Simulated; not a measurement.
The system is SrO.

```
Sr O
1.0
     0.00000    2.56630    2.56630
     2.56630    0.00000    2.56630
     2.56630    2.56630    0.00000
Sr O
1 1
Cartesian
  2.5663 2.5663 2.5663
  0.0000 0.0000 0.0000
```

Base run:

| Property | Result |
| --- | --- |
| Program | unnamed code |
| Functional | LDA |
| Potentials or basis | all-electron LAPW, scalar-relativistic |
| Cutoff | 217 eV |
| Density cutoff | 868 eV |
| Basis error allowed | 0.001 eV/atom |
| k mesh | 9 × 9 × 9 |
| Occupations | fermi-dirac, width 0.05 eV |
| Spin | no spin polarisation |

Its results: band gap on the k mesh 3.21 eV, indirect (least direct gap 3.29 eV); pressure -3.8 GPa.

Question: After a change of settings the same cell gave: band gap on the k mesh 3.85 eV, indirect (least direct gap 3.93 eV); pressure 1.5 GPa. Which change was it?
A. functional from LDA to r2SCAN
B. functional from LDA to revPBE
C. functional from LDA to RPBE
D. functional from LDA to PBEsol

Answer: A.

r2SCAN gives the wider gap, since meta-GGAs in the generalised Kohn-Sham scheme recover part of the derivative discontinuity.

Not every run made on this cell is shown here.

Run times: 7 timed runs behind this (inputs of 2 atoms) took 7 to 22 s of wall time each (median 7.3 s), on one thread of various AMD EPYC and Arm Neoverse processors. Of these: LDA band structure, 7 s; r2SCAN band structure, 9.2 s. The times give a sense of scale, and aren't a controlled comparison. The hosts were shared with other jobs. The program was a development build.
